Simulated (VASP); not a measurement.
# CoH (Fm-3m) in VASP: further runs

Runs on CoH. Level: LDA. Tasks: single point.

Everything below comes from runs of VASP 6.6.1. Logs are shortened: lines on timing, memory, paths and dates and some standing lists are left out, and cuts for length are marked.

## 1. The crystal as given

It takes space group Fm-3m (No. 225, cubic). Conventional cell: a = 3.686 Å, b = 3.686 Å, c = 3.686 Å, α = 90.00°, β = 90.00°, γ = 90.00°. Around Co (site symmetry m-3m) lie 6 H at 1.84 Å. Around H (site symmetry m-3m) lie 6 Co at 1.84 Å.

The cell comes from a database or a generator and needn't be the stable form of this composition.

## 2. Single point, LDA, collinear spin, ferromagnetic start

Input file INCAR:

```
  PREC = Accurate
  ENCUT = 460
  EDIFF = 1E-6
  ISMEAR = 0
  SIGMA = 0.05
  LREAL = False
  LASPH = True
  NELM = 100
  ALGO = Normal
  ISIF = 2
  LWAVE = False
  LCHARG = False
  ISPIN = 2
  MAGMOM = 2 0
  LORBIT = 11
  LMAXMIX = 4
  GGA = CA
  ADDGRID = False
```

Input file KPOINTS:

```
Automatic mesh
0
Gamma
  4 4 4
```

Input file POSCAR:

```
CoH
1.0
    0.0000000000      1.8429617100      1.8429617100
    1.8429617100      0.0000000000      1.8429617100
    1.8429617100      1.8429617100      0.0000000000
Co H
1 1
Direct
    0.0000000000      0.0000000000      0.0000000000
    0.5000000000      0.5000000000      0.5000000000
```

Potentials or basis: VASP PAW LDA potentials, release 64 (Co, H_s).

Started as:

```bash
cat potpaw_LDA.64/Co/POTCAR potpaw_LDA.64/H_s/POTCAR > POTCAR
mpirun -np 1 vasp_std > vasp.out
```

OUTCAR:

```text
PREC = Accurate
   ENCUT = 460
   EDIFF = 1E-6
   ISMEAR = 0
   LREAL = False
   LASPH = True
   NELM = 100
   ISIF = 2
   ISPIN = 2
   LORBIT = 11
   GGA = CA

 Found      8 irreducible k-points:

 Following reciprocal coordinates:
            Coordinates               Weight
  0.000000  0.000000  0.000000      1.000000
  0.250000  0.000000  0.000000      8.000000
  0.500000  0.000000  0.000000      4.000000
  0.250000  0.250000  0.000000      6.000000
  0.500000  0.250000  0.000000     24.000000
 -0.250000  0.250000  0.000000     12.000000
   k-points           NKPTS =      8   k-points in BZ     NKDIM =      8   number of bands    NBANDS=     10
   number of dos      NEDOS =    301   number of ions     NIONS =      2
   total plane-waves  NPLWV =   5832
   dimension x,y,z NGX =    18 NGY =   18 NGZ =   18
   dimension x,y,z NGXF=    36 NGYF=   36 NGZF=   36
   ions per type =               1   1
   NGX,Y,Z   is equivalent  to a cutoff of  11.48, 11.48, 11.48 a.u.
   NGXF,Y,Z  is equivalent  to a cutoff of  22.96, 22.96, 22.96 a.u.
 SYSTEM =  unknown system
   PREC   = accura    normal or accurate (medium, high low for compatibility)
   ISTART =      0    job   : 0-new  1-cont  2-samecut
   ICHARG =      2    charge: 1-file 2-atom 10-const
   ISPIN  =      2    spin polarized calculation?
   LNONCOLLINEAR =      F non collinear calculations
   LSORBIT =      F    spin-orbit coupling
   LASPH  =      T    aspherical Exc in radial PAW
   ENCUT  =  460.0 eV  33.81 Ry    5.81 a.u.   4.56  4.56  4.56*2*pi/ulx,y,z
   NELM   =    100;   NELMIN=  2; NELMDL= -5     # of ELM steps
   EDIFF  = 0.1E-05   stopping-criterion for ELM
[... 18 lines left out ...]
     AMIX     =   0.40;   BMIX     =  1.00
     AMIX_MAG =   1.60;   BMIX_MAG =  1.00
  volume/ion in A,a.u.               =       6.26        42.24
  Fermi-wavevector in a.u.,A,eV,Ry     =   1.518968  2.870433 31.392214  2.307263
  Thomas-Fermi vector in A             =   2.628017
   LORBIT       =     11    0 simple, 1 ext, 2 COOP (PROOUT), +10 PAW based schemes
   GGA     = CA    functional components
[... 5 lines left out ...]
 spin polarized calculation
 Gauss-broadening in eV      SIGMA  =   0.05
  energy-cutoff  :      460.00
  volume of cell :       12.52
 maximum number of plane-waves:       290
   NGX =  9   NGY =  9   NGZ =  9

 number of electron      10.0000000 magnetization       2.0000000

 number of electron       9.9999992 magnetization       0.8746693

 Free energy of the ion-electron system (eV)
  ---------------------------------------------------
  ext. energy  EPLUGINS =         0.00000000
  ---------------------------------------------------
  free energy    TOTEN  =       -11.79615218 eV

  energy without entropy =      -11.79399560  energy(sigma->0) =      -11.79507389

 E-fermi :  10.1781     XC(G=0): -13.6929

 val. band max:       10.1545467707   @ k =  -0.2500   0.2500   0.0000
 cond. band min:      10.2618649243   @ k =   0.5000   0.5000   0.0000
 fundamental gap:      0.1073181535
 Fermi energy:        10.1781454082

 spin component 1

 k-point     1 :       0.0000    0.0000    0.0000
  band No.  band energies     occupation
      1      -2.4251      1.00000
      2       7.6747      1.00000
      3       7.6747      1.00000
      4       7.6747      1.00000
      5       8.6985      1.00000
      6       8.6985      1.00000
      7      25.0711      0.00000
      8      30.6376      0.00000
      9      31.1437      0.00000
     10      31.1437      0.00000

 k-point     2 :       0.2500    0.0000    0.0000
  band No.  band energies     occupation
      1      -0.4275      1.00000
      2       6.9704      1.00000
      3       7.7981      1.00000
      4       7.7981      1.00000
      5       8.7881      1.00000
      6       8.7881      1.00000
      7      18.6944      0.00000
      8      25.6528      0.00000
      9      30.5972      0.00000
     10      30.5972      0.00000

 k-point     3 :       0.5000    0.0000    0.0000
  band No.  band energies     occupation
      1       3.5981      1.00000
      2       4.7587      1.00000
      3       7.4508      1.00000
      4       7.4508      1.00000
      5       9.4650      1.00000
      6       9.4650      1.00000
      7      14.1811      0.00000
      8      22.6663      0.00000
      9      30.9058      0.00000
     10      30.9058      0.00000

 k-point     4 :       0.2500    0.2500    0.0000
  band No.  band energies     occupation
      1      -0.0106      1.00000
      2       6.7306      1.00000
      3       7.7711      1.00000
      4       8.4903      1.00000
      5       8.4903      1.00000
      6       9.0539      1.00000
      7      19.9500      0.00000
      8      25.0882      0.00000
      9      25.0882      0.00000
     10      28.1790      0.00000

 k-point     5 :       0.5000    0.2500    0.0000
  band No.  band energies     occupation
      1       2.5152      1.00000
      2       6.0684      1.00000
      3       7.3662      1.00000
      4       8.3540      1.00000
      5       9.5314      1.00000
      6      10.5126      0.00000
      7      15.1262      0.00000
      8      19.4549      0.00000
      9      24.2920      0.00000
     10      26.6227      0.00000

 k-point     6 :      -0.2500    0.2500    0.0000
  band No.  band energies     occupation
      1       2.0615      1.00000
      2       6.5656      1.00000
      3       6.8584      1.00000
      4       8.0887      1.00000
      5       8.7461      1.00000
      6      10.1545      0.74776
      7      16.9102      0.00000
      8      19.0977      0.00000
      9      26.8408      0.00000
     10      28.7840      0.00000

 [... further k-points ...]

 spin component 2

 k-point     1 :       0.0000    0.0000    0.0000
  band No.  band energies     occupation
      1      -2.3881      1.00000
      2       8.5121      1.00000
      3       8.5121      1.00000
      4       8.5121      1.00000
      5       9.4995      1.00000
      6       9.4995      1.00000
      7      25.0661      0.00000
      8      30.6296      0.00000
      9      31.2033      0.00000
     10      31.2033      0.00000

 k-point     2 :       0.2500    0.0000    0.0000
  band No.  band energies     occupation
      1      -0.3897      1.00000
      2       7.6845      1.00000
      3       8.5962      1.00000
      4       8.5962      1.00000
      5       9.6303      1.00000
      6       9.6303      1.00000
      7      18.8812      0.00000
      8      25.7909      0.00000
      9      30.7822      0.00000
     10      30.7822      0.00000

 k-point     3 :       0.5000    0.0000    0.0000
  band No.  band energies     occupation
      1       3.6025      1.00000
      2       5.1990      1.00000
      3       8.1951      1.00000
      4       8.1951      1.00000
      5      10.3820      0.00000
      6      10.3820      0.00000
      7      14.7939      0.00000
      8      22.6758      0.00000
      9      31.0727      0.00000
     10      31.0727      0.00000

 k-point     4 :       0.2500    0.2500    0.0000
  band No.  band energies     occupation
      1       0.0400      1.00000
      2       7.4816      1.00000
      3       8.4231      1.00000
      4       9.3634      1.00000
      5       9.3634      1.00000
      6       9.8733      1.00000
      7      20.0872      0.00000
      8      25.2713      0.00000
      9      25.2713      0.00000
     10      28.4377      0.00000

 k-point     5 :       0.5000    0.2500    0.0000
  band No.  band energies     occupation
      1       2.6576      1.00000
      2       6.6593      1.00000
      3       8.0020      1.00000
      4       9.1407      1.00000
      5      10.4592      0.00000
      6      11.2582      0.00000
      7      15.5499      0.00000
      8      19.7165      0.00000
      9      24.4674      0.00000
     10      26.8401      0.00000

 k-point     6 :      -0.2500    0.2500    0.0000
  band No.  band energies     occupation
      1       2.1315      1.00000
      2       7.1847      1.00000
      3       7.5384      1.00000
      4       8.8285      1.00000
      5       9.6542      1.00000
      6      11.0037      0.00000
      7      17.2188      0.00000
      8      19.4631      0.00000
      9      26.9522      0.00000
     10      28.9945      0.00000

 [... further k-points ...]

------------------------ aborting loop because EDIFF is reached ----------------------------------------

  FORCE on cell =-STRESS in cart. coord.  units (eV):
  Direction    XX          YY          ZZ          XY          YZ          ZX
  --------------------------------------------------------------------------------------
  -------------------------------------------------------------------------------------
  Total       -1.1653859     -1.1653859     -1.1653859     -0.0000000      0.0000000      0.0000000
  in kB     -149.1424946   -149.1424946   -149.1424946     -0.0000000      0.0000000      0.0000000
  external PRESSURE =    -149.1424946 kB  Pullay stress =       0.0000000 kB

 VOLUME and BASIS-vectors are now :
 -----------------------------------------------------------------------------
  energy-cutoff  :      460.00
  volume of cell :       12.52
      direct lattice vectors                 reciprocal lattice vectors
     0.000000000  1.842961710  1.842961710    -0.271302435  0.271302435  0.271302435
     1.842961710  0.000000000  1.842961710     0.271302435 -0.271302435  0.271302435
     1.842961710  1.842961710  0.000000000     0.271302435  0.271302435 -0.271302435

 POSITION                                       TOTAL-FORCE (eV/Angst)
 -----------------------------------------------------------------------------------
      0.00000      0.00000      0.00000         0.000000     -0.000000     -0.000000
      1.84296      1.84296      1.84296        -0.000000      0.000000      0.000000
 -----------------------------------------------------------------------------------
    total drift:                               -0.000000      0.000000      0.000000

  FREE ENERGIE OF THE ION-ELECTRON SYSTEM (eV)
  ---------------------------------------------------
  free  energy   TOTEN  =       -11.7961521847 eV

  energy  without entropy=      -11.7939955970  energy(sigma->0) =      -11.79507389

 total charge

# of ion       s       p       d       tot
------------------------------------------
    1        0.407   0.507   7.499   8.413
    2        0.679   0.090   0.000   0.769
--------------------------------------------------
tot          1.086   0.597   7.499   9.182

 magnetization (x)

# of ion       s       p       d       tot
------------------------------------------
    1       -0.005  -0.014   0.915   0.896
    2       -0.009  -0.005   0.000  -0.014
--------------------------------------------------
tot         -0.013  -0.019   0.915   0.882
```

Wall time 3.4 s (1 thread of Intel Xeon 6975P-C (Granite Rapids), shared host); peak memory 0.11 GiB.

These settings aren't checked as converged: the numbers below hold their error.

What came out:

```
Free energy                                           : -11.7962 eV
Pressure                                              : -14.9 GPa
Band gap on the k mesh                                : none (metal or under the smearing width)
Net moment                                            : 0.87 μB per cell
Site moments                                          : Co +0.90; H -0.01 μB
Valence electrons inside the program's atomic spheres : Co 8.41; H 0.77
```

Caveat: the k mesh is coarse (spacing up to 0.74 Å⁻¹), so the values aren't converged.

## 3. Single point, LDA, collinear spin, ferromagnetic start

Changes to INCAR since step 2:

```diff
@@ -1,3 +1,3 @@
   PREC = Accurate
-  ENCUT = 460
+  ENCUT = 220
   EDIFF = 1E-6
```

Input file KPOINTS:

```
Automatic mesh
0
Gamma
  6 6 6
```

POSCAR is that of step 2.

Potentials or basis: VASP PAW LDA potentials, release 64 (Co, H_s).

Started as:

```bash
cat potpaw_LDA.64/Co/POTCAR potpaw_LDA.64/H_s/POTCAR > POTCAR
mpirun -np 1 vasp_std > vasp.out
```

Run time: 2.3 s. Hardware: 1 thread of Intel Xeon 6975P-C (Granite Rapids), shared host; peak memory 0.11 GiB.

The run converged, but a check on its numbers failed (symmetry, net force, bounds or a known fault of this set-up), so they aren't taken as properties of the crystal.

Caveat: the k mesh is coarse (spacing up to 0.49 Å⁻¹), so the values aren't converged; the cutoff lies under the usual one of these potentials, so the numbers hold a large basis-set error; the pressure on the cell as given is tens of GPa.

## 4. Single point, LDA, collinear spin, ferromagnetic start

Changes to INCAR since step 3:

```diff
@@ -1,3 +1,3 @@
   PREC = Accurate
-  ENCUT = 220
+  ENCUT = 520
   EDIFF = 1E-6
```

Input file KPOINTS:

```
Automatic mesh
0
Gamma
  4 4 4
```

POSCAR is that of step 3.

Started as:

```bash
cat potpaw_LDA.64/Co/POTCAR potpaw_LDA.64/H_s/POTCAR > POTCAR
mpirun -np 1 vasp_std > vasp.out
```

Wall time 3.4 s (1 thread of Intel Xeon 6975P-C (Granite Rapids), shared host); peak memory 0.12 GiB.

The run converged, but some of its settings lie outside the range that counts as converged, so its numbers aren't taken as properties of the crystal.

What came out:

```
Free energy                                           : -11.7963 eV
Pressure                                              : -14.8 GPa
Band gap on the k mesh                                : none (metal or under the smearing width)
Net moment                                            : 0.87 μB per cell
Site moments                                          : Co +0.90; H -0.01 μB
Valence electrons inside the program's atomic spheres : Co 8.41; H 0.77
```

Caveat: the k mesh is coarse (spacing up to 0.74 Å⁻¹), so the values aren't converged.

## 5. Single point, LDA, collinear spin, ferromagnetic start

Changes to INCAR since step 4:

```diff
@@ -1,3 +1,3 @@
   PREC = Accurate
-  ENCUT = 520
+  ENCUT = 340
   EDIFF = 1E-6
```

Input file KPOINTS:

```
Automatic mesh
0
Gamma
  5 5 5
```

POSCAR is that of step 4.

Started as:

```bash
cat potpaw_LDA.64/Co/POTCAR potpaw_LDA.64/H_s/POTCAR > POTCAR
mpirun -np 1 vasp_std > vasp.out
```

Run time: 2 s. Hardware: 1 thread of Intel Xeon 6975P-C (Granite Rapids), shared host; peak memory 0.11 GiB.

The run converged, but some of its settings lie outside the range that counts as converged, so its numbers aren't taken as properties of the crystal.

What came out:

```yaml
Free_energy: -11.7953 eV
Pressure: -14.5 GPa
Band_gap_on_the_k_mesh: none (metal or under the smearing width)
Net_moment: 1.04 μB per cell
Site_moments: Co +1.06; H -0.02 μB
Valence_electrons_inside_the_program's_atomic_spheres: Co 8.39; H 0.77
```

Caveat: the k mesh is coarse (spacing up to 0.59 Å⁻¹), so the values aren't converged.
